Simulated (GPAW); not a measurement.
# HgS (P3_221) in GPAW: dielectric tensor with PBE

Aim: the dielectric tensor of HgS with PBE.

Program: GPAW 26.7.0. These are calculated values, not measurements. Logs are shortened: lines on timing, memory, paths and dates and some standing lists are left out, and cuts for length are marked. The log counts tension as positive stress, the text compression.

## (1) Starting point

It takes space group P3_221 (No. 154, trigonal). The conventional cell has a = 4.145 Å, b = 4.145 Å, c = 9.496 Å, α = 90.00°, β = 90.00°, γ = 120.00°. Hg (site symmetry 2) has 2 S at 2.37 Å as nearest neighbours. Around S (site symmetry 2) lie 2 Hg at 2.37 Å.

Measurements of this composition are mostly on another form, of space group No. 152.

## (2) Dielectric tensor, PBE

Input file run.py:

```python
import numpy as np
from ase import Atoms
from ase.dft.bandgap import bandgap
from ase.io import write
from gpaw import GPAW, PW
from gpaw.response.df import DielectricFunction

atoms = Atoms(['Hg', 'Hg', 'Hg', 'S', 'S', 'S'],
              cell=[[4.145, 0.0, 0.0],
                    [-2.0725, 3.5896752987, 0.0],
                    [0.0, 0.0, 9.496]],
              scaled_positions=[[0.2802, 0.2802, 0.0],
                                [0.0, 0.7198, 0.3333333333],
                                [0.7198, 0.0, 0.6666666667],
                                [0.5111, 0.5111, 0.5],
                                [0.0, 0.4889, 0.8333333333],
                                [0.4889, 0.0, 0.1666666667]],
              pbc=True)

calc = GPAW(mode=PW(450),
            xc='PBE',
            kpts={'size': (6, 6, 3), 'gamma': True},
            occupations={'name': 'fermi-dirac', 'width': 0.001},
            nbands=44,
            convergence={'density': 1e-06},
            maxiter=150,
            txt='gpaw.txt')
atoms.calc = calc
energy = atoms.get_potential_energy()
calc.write('gs.gpw')
write('result.traj', atoms)
print(f'Energy: {energy:.6f} eV')
print('Fermi level:', round(calc.get_fermi_level(), 4), 'eV')
print(f'Gap: {bandgap(calc)[0]:.4f} eV, direct: {bandgap(calc, direct=True)[0]:.4f} eV')

for size in [(5, 5, 2), (7, 7, 3)]:
    name = 'x'.join(str(n) for n in size)
    dense = calc.fixed_density(kpts={'size': size, 'gamma': True},
                               nbands=90, convergence={'bands': 84, 'eigenstates': 1e-7},
                               update_fermi_level=True, txt=f'dense-{name}.txt')
    dense.write(f'{name}.gpw', mode='all')
    df = DielectricFunction(f'{name}.gpw', frequencies=np.array([0.0]), hilbert=False, eta=0.001,
                            ecut=80, nbands=84, intraband=False, txt=f'df-{name}.txt')
    for xc in ['RPA', 'Bootstrap', 'LR0.1']:
        for direction in ['x', 'y', 'z', [0, 1, 1], [1, 0, 1], [1, 1, 0]]:
            e0, e = df.get_macroscopic_dielectric_constant(xc=xc, direction=direction)
            print(f'{name} {xc} {direction}: {e0:.4f} without, {e:.4f} with local fields')
```

Potentials or basis: GPAW PAW data sets (gpaw-data 1.2.1), pw.

Run with:

```bash
$ OMP_NUM_THREADS=1 python run.py
```

gpaw.txt:

```text
__  _  _
 | _ |_)|_||  |
 |__||  | ||/\| - 26.7.0

Input parameters:
  mode=PW(ecut=450.00000000000006),
  convergence={'density': 1e-06},
  kpts=MonkhorstPack(size=(6, 6, 3), gamma=True),
  maxiter=150,
  nbands=44,
  occupations=Occupations(name='fermi-dirac', width=0.001),
  xc=XC(name='PBE')

Diagonalizing LCAO Hamiltonian
Converting LCAO to pw mode

         S

                  Hg
               S

         Hg

                S

             Hg

Atoms  # Å, Bohr magnetons
|   | symbol |         x |        y |        z |    initial magnetic moments |
|---|--------|-----------|----------|----------|-----------------------------|
| 0 |     Hg |  0.580714 | 1.005827 | 0.000000 | ( 0.0000,  0.0000,  0.0000) |
| 1 |     Hg | -1.491785 | 2.583848 | 3.165333 | ( 0.0000,  0.0000,  0.0000) |
| 2 |     Hg |  2.983571 | 0.000000 | 6.330667 | ( 0.0000,  0.0000,  0.0000) |
| 3 |      S |  1.059255 | 1.834683 | 4.748000 | ( 0.0000,  0.0000,  0.0000) |
| 4 |      S | -1.013245 | 1.754992 | 7.913333 | ( 0.0000,  0.0000,  0.0000) |
| 5 |      S |  2.026490 | 0.000000 | 1.582667 | ( 0.0000,  0.0000,  0.0000) |

Unit cell  # Å
| periodic |         x |        y |        z |  lengths |     angles |
|----------|-----------|----------|----------|----------|------------|
|      yes |  4.145000 | 0.000000 | 0.000000 | 4.145000 |  90.000000 |
|      yes | -2.072500 | 3.589675 | 0.000000 | 4.145000 |  90.000000 |
|      yes |  0.000000 | 0.000000 | 9.496000 | 9.496000 | 120.000000 |

Number of symmetries: 2
Symmetry operations  # r_c * U_cc + t_c -> r_c
|   | kind |            matrix            |
|---|------|------------------------------|
| 0 |  E   |  1, 0, 0,  0, 1, 0,  0, 0, 1 |
| 1 |  C2  |  0, 1, 0,  1, 0, 0,  0, 0,-1 |

BZ-sampling:
  Number of BZ points: 108
  Number of IBZ points: 34

  Monkhorst-Pack size: [6, 6, 3]
  Monkhorst-Pack shift: [0.08333333333333333, 0.08333333333333333, 0.0]

K-points  # in reciprocal-cell coordinates
|     |                                coordinates |     weight |
|-----|--------------------------------------------|------------|
|   0 | (  0.00000000,   0.00000000,   0.00000000) | 0.00925926 |
|   1 | (  0.00000000,   0.00000000,   0.33333333) | 0.01851852 |
|   2 | (  0.16666667,  -0.16666667,  -0.33333333) | 0.01851852 |
|   3 | (  0.16666667,  -0.16666667,   0.00000000) | 0.01851852 |
|   4 | (  0.16666667,  -0.16666667,   0.33333333) | 0.01851852 |
|   5 | (  0.16666667,   0.00000000,  -0.33333333) | 0.03703704 |
|   6 | (  0.16666667,   0.00000000,   0.00000000) | 0.03703704 |
|   7 | (  0.16666667,   0.00000000,   0.33333333) | 0.03703704 |
|   8 | (  0.16666667,   0.16666667,   0.00000000) | 0.01851852 |
|   9 | (  0.16666667,   0.16666667,   0.33333333) | 0.03703704 |
| ... |                                            |            |
|  33 | (  0.50000000,   0.50000000,   0.33333333) | 0.01851852 |

Plane wave coefficients: 3087
Cutoff: 450.00000000000006 eV

Spin-components: 1 (collinear spins)
Bands:           44
Projectors:      33
Spin-degeneracy: 2
Datatype:        complex128

Parallelization:
  kpt:    1
  domain: 1
  band:   1

Density:
  Valence electrons: 72.0
  Components: 1
  Grid points: [21 21 48]
  Charge: 0.0  # |e|

Potential:
  Grid points: [21 21 48]

species:
  Hg:
    name:    Mercury
    Z:       80.0
    valence: 18
    core:    62
    charge:  0.0  # [|e|]
    compensation charges:
      type: gauss
      rc: 0.41  # [Å]
      lmax: 2
    cutoffs:
      filter: 2.17  # [Å]
      core: 2.06  # [Å]
    projectors
    | kind |    occ | energy [eV] | rcut [Å] |
    |------|--------|-------------|----------|
    |   6s |  2.000 |      -6.783 |    1.307 |
    |   5p |  6.000 |     -66.572 |    1.291 |
    |   6p |  0.000 |      -1.056 |    1.291 |
    |   5d | 10.000 |      -9.891 |    1.302 |
    |    s |        |      20.429 |    1.307 |
    |    d |        |      17.320 |    1.302 |

    Using partial waves for Hg as LCAO basis

  S:
    name:    Sulfur
    Z:       16.0
    valence: 6
    core:    10
    charge:  0.0  # [|e|]
    compensation charges:
      type: gauss
      rc: 0.24  # [Å]
      lmax: 2
    cutoffs:
      filter: 1.77  # [Å]
      core: 1.66  # [Å]
    projectors
    | kind |    occ | energy [eV] | rcut [Å] |
    |------|--------|-------------|----------|
    |   3s |  2.000 |     -17.254 |    0.974 |
    |   3p |  4.000 |      -7.008 |    0.979 |
    |    s |        |       9.957 |    0.974 |
    |    p |        |      20.203 |    0.979 |
    |    d |        |       0.000 |    0.900 |

    Using partial waves for S as LCAO basis

Reference energy: -1632040.195875  # eV

eigensolver:
  PPCG
  Converge bands: occupied
  niter=2

density mixing:
  MSR1-Mixer
  Pratt-step length: 0.05
  Maximum mixing coefficient: 0.75
  Old densities: 10
  SVD Regularization: 0.005
  Good broyden scale: 1.0
  Trust region scale: 1.0
  Backstep threshold: 4.0
  History deletion threshold: 6.0
  Fourier metric: weight=20.0, sigma=0.015

occupation numbers:
  Fermi-Dirac:
    width: 0.0010  # eV

poisson solver:
  ecut: 3600.0000000000005  # eV

xc functional:
  name: PBE with 2 nearest neighbor stencil

convergence criteria:
- Maximum integral of absolute [dens]ity change: 1e-06 electrons / valence electron
- Maximum [total energy] change in last 3 cyles: 0.0005 eV / valence electron
- Maximum integral of absolute [eigenst]ate change: 4e-08 eV^2 / valence electron
maximum number of iterations: 150

SCF iterations
|iter     | |      energy | eigst |  dens |
|---------|-|-------------|-------|-------|
|iter:   1| |  -17.126604 | +0.01 |       |
|iter:   2| |  -16.820048 | -1.42 | -1.27 |
|iter:   3| |  -15.735037 | -1.09 | -1.32 |
|iter:   4| |  -15.753692 | -2.17 | -1.74 |
|iter:   5| |  -15.775073 | -2.77 | -2.14 |
|iter:   6| |  -15.778274c| -3.68 | -2.88 |
|iter:   7| |  -15.778521c| -4.25 | -3.40 |
|iter:   8| |  -15.778510c| -4.75 | -3.46 |
|iter:   9| |  -15.778534c| -5.32 | -4.14 |
|iter:  10| |  -15.778535c| -6.39 | -4.68 |
|iter:  11| |  -15.778536c| -7.12 | -5.09 |
|iter:  12| |  -15.778536c| -7.51c| -5.49 |
|iter:  13| |  -15.778536c| -7.85c| -6.06c|

Converged in 13 steps
Energy contributions relative to reference atoms: (reference = -1632040.195875)

Energy contributions:
  Kinetic:          86.777025
  Coulomb:         -71.723927
  Zero:             -6.335485
  External:          0.000000
  Xc:              -24.496148
  Entropy:          -0.000000
  Spinorbit:         0.000000
  ----------------------------
  Free energy:     -15.778536
  Extrapolated:    -15.778536

dipole moment: (-13.823012, -23.942159, -32.846365)  # |e|*Ang

Fermi level: 5.242
Eigenvalues  # (at kpt = [0.000, 0.000, 0.000])
| band index |      eig [eV] | occ [0-2] |
|------------|---------------|-----------|
|          0 |       -58.169 |     2.000 |
|        ... |               |           |
|         28 |         0.641 |     2.000 |
|         29 |         2.904 |     2.000 |
|         30 |         3.342 |     2.000 |
|         31 |         3.342 |     2.000 |
|         32 |         3.440 |     2.000 |
|         33 |         4.411 |     2.000 |
|         34 |         4.734 |     2.000 |
|         35 |         4.734 |     2.000 |
|         36 |         6.205 |     0.000 |
|         37 |         8.138 |     0.000 |
|         38 |         8.138 |     0.000 |
|         39 |         9.748 |     0.000 |
|         40 |         9.748 |     0.000 |
|         41 |        10.420 |     0.000 |
|         42 |        11.389 |     0.000 |
|         43 |        11.389 |     0.000 |

Gap: 1.437 eV
Transition (v -> c):
  (s=0, k=1, n=35, [0.00, 0.00, 0.33]) -> (s=0, k=0, n=36, [0.00, 0.00, 0.00])
Direct/indirect transitions are different
Direct gap: 1.470 eV
Transition at: (s=0, k=0, n=35, [0.00, 0.00, 0.00])
# Writing to gs.gpw (mode='')
```

stdout:

```text
Energy: -15.778536 eV
Fermi level: 5.2424 eV
Gap: 1.4374 eV, direct: 1.4702 eV
5x5x2 RPA x: 8.3284 without, 7.1909 with local fields
5x5x2 RPA y: 8.3284 without, 7.1909 with local fields
5x5x2 RPA z: 9.9349 without, 8.9986 with local fields
[... 23 lines left out ...]
7x7x3 Bootstrap z: 9.7062 without, 9.5889 with local fields
7x7x3 Bootstrap [0, 1, 1]: 8.9952 without, 8.7444 with local fields
7x7x3 Bootstrap [1, 0, 1]: 8.9952 without, 8.7444 with local fields
7x7x3 Bootstrap [1, 1, 0]: 8.2842 without, 7.8950 with local fields
7x7x3 LR0.1 x: 8.2842 without, 7.4681 with local fields
7x7x3 LR0.1 y: 8.2842 without, 7.4681 with local fields
7x7x3 LR0.1 z: 9.7062 without, 9.2995 with local fields
7x7x3 LR0.1 [0, 1, 1]: 8.9952 without, 8.3775 with local fields
7x7x3 LR0.1 [1, 0, 1]: 8.9952 without, 8.3775 with local fields
7x7x3 LR0.1 [1, 1, 0]: 8.2842 without, 7.4681 with local fields
```

It took 8 min on 1 thread of AMD EPYC 7R43 (Zen 3), shared host; peak memory 0.78 GiB.

Results:

| Property | Result |
| --- | --- |
| Free energy | -15.7785 eV |
| Band gap on the k mesh | 1.44 eV, indirect (least direct gap 1.47 eV) |
| Electronic dielectric tensor (diagonal) | 7.15, 7.15, 8.78 |

Electronic dielectric tensor:
```
7.15 0.00 0.00
0.00 7.15 0.00
0.00 0.00 8.78
```

Caveat: the long-wavelength limit can be off by several per cent where d states take part; spin-orbit coupling is left out, which moves the levels of the heavy elements; an odd mesh through Γ misses points on the zone boundary, where band edges often lie.
